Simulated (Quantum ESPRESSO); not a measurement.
The system is TlS.

```
CELL_PARAMETERS angstrom
3.59564 0.00000 0.00000
0.00000 3.59564 0.00000
0.00000 0.00000 3.59564
ATOMIC_POSITIONS crystal
Tl 0.50000 0.50000 0.50000
S 0.00000 0.00000 0.00000
```

The cell comes from a database or a generator and needn't be the stable form of this composition.

- Program: Quantum ESPRESSO 7.5
- Task: single point
- Functional: PBE
- Potentials or basis: SSSP 1.3 efficiency PBE
- Cutoff: 748 eV
- Density cutoff: 5987 eV
- k mesh: 7 × 7 × 7
- Occupations: fermi-dirac, width 0.05 eV
- Spin: no spin polarisation

On this cell: pressure 0.0 GPa; band gap on the k mesh none (metal or under the smearing width).

The same run follows on a disturbed copy (atoms moved at random, drawn with an rms of 0.05 Å):

```
Tl S
1.0
     3.59564    0.00000    0.00000
     0.00000    3.59564    0.00000
     0.00000    0.00000    3.59564
Tl S
1 1
Direct
  0.48472 0.49912 0.51383
  0.00138 0.99913 0.00090
```

Problem. What changes?

Solution. The energy (extrapolated to zero smearing) moves by -0.0 meV/atom; pressure 0.0 GPa; band gap on the k mesh none (metal or under the smearing width).

Of two timed runs behind this (PBE single point; inputs of 2 atoms), the shorter took 47 s of wall time and the longer 3.1 min, on one thread of AMD EPYC 7571. Launch command of the longer: `OMP_NUM_THREADS=1 pw.x -in pw.in > pw.out`. The hosts were shared with other jobs.
